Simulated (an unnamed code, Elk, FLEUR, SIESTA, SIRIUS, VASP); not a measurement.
**GaN: 6 runs at one level of theory**

```
CELL_PARAMETERS angstrom
0.00000 2.25350 2.25350
2.25350 0.00000 2.25350
2.25350 2.25350 0.00000
ATOMIC_POSITIONS crystal
Ga 0.00000 0.00000 0.00000
N 0.25000 0.25000 0.25000
```

The cell is a database's computed one, not the measured one.

Alike in all runs: task equation of state; functional PBEsol; k mesh 10 × 10 × 10; occupations fermi-dirac, width 0.05 eV; no spin polarisation; no spin-orbit coupling.

```json
{"program and potentials": "SIESTA, files PseudoDojo sr-pbesol-0.4.1-standard, DZP (energy shift 0.003 Ry; two zetas on semicore shells)", "plane-wave cutoff (eV)": "-", "notes": "atomic basis", "equilibrium volume (Å³/atom)": "11.52", "bulk modulus (GPa)": "190.5"}
{"program and potentials": "FLEUR, all-electron, FLAPW", "plane-wave cutoff (eV)": "-", "notes": "-", "equilibrium volume (Å³/atom)": "11.37", "bulk modulus (GPa)": "188.3"}
{"program and potentials": "unnamed code, all-electron LAPW, scalar-relativistic", "plane-wave cutoff (eV)": "-", "notes": "-", "equilibrium volume (Å³/atom)": "11.38", "bulk modulus (GPa)": "188.3"}
{"program and potentials": "SIRIUS, PseudoDojo 0.4.1 PBEsol standard (scalar relativistic)", "plane-wave cutoff (eV)": "1152", "notes": "-", "equilibrium volume (Å³/atom)": "11.39", "bulk modulus (GPa)": "187.8"}
{"program and potentials": "VASP, PBE PAW files Ga_d, N, 520 eV", "plane-wave cutoff (eV)": "520", "notes": "potentials made for PBE", "equilibrium volume (Å³/atom)": "11.37", "bulk modulus (GPa)": "187.8"}
{"program and potentials": "Elk, all-electron APW+lo, large basis", "plane-wave cutoff (eV)": "-", "notes": "-", "equilibrium volume (Å³/atom)": "11.38", "bulk modulus (GPa)": "188.3"}
```

The equilibrium volume spans 11.37 (VASP, PBE PAW files Ga_d, N, 520 eV) to 11.52 Å³/atom (SIESTA, files PseudoDojo sr-pbesol-0.4.1-standard, DZP (energy shift 0.003 Ry; two zetas on semicore shells)), with all-electron results at 11.37 to 11.38. The bulk modulus spans 187.8 (SIRIUS, PseudoDojo 0.4.1 PBEsol standard (scalar relativistic)) to 190.5 GPa (SIESTA, files PseudoDojo sr-pbesol-0.4.1-standard, DZP (energy shift 0.003 Ry; two zetas on semicore shells)), with all-electron results at 188.3. Rows in atomic bases carry the error of their basis and grid, which can be large.

The functional is the same throughout but for its coding, so the spread measures potentials, basis and numerics; runs on potential files found faulty are left out.

Five of the six runs describe practically the same zinc-blende GaN, and only the SIESTA run stands apart, with both the largest volume, 11.52 Å³/atom, and the highest bulk modulus, 190.5 GPa. A larger cell normally goes with a softer lattice, so this is not a simple shift along a common equation of state. SIRIUS, with potentials of the same PseudoDojo set, gives 11.39 Å³/atom, which points to the orbital basis rather than the pseudopotential. Probably the compact basis loses flexibility as the cell is compressed, raising the energy most at small volumes and so both moving the minimum outward and steepening the curve.

The high stiffness itself reflects short, strongly polar covalent bonds, made possible by the compact 2p shell of nitrogen, which has no p core beneath it. The Ga 3d shell lies close in energy to N 2s and responds to bonding; keeping it in the valence probably helps the PBE-derived PAW files match the all-electron volumes. The energetic order of zinc blende and wurtzite, the usual ground state, remains untested.

Wall times with 2 atoms in the input: PBEsol equation of state in the unnamed code, 4.3 min on one thread. The hosts were shared with other jobs. The unnamed code was a development build.
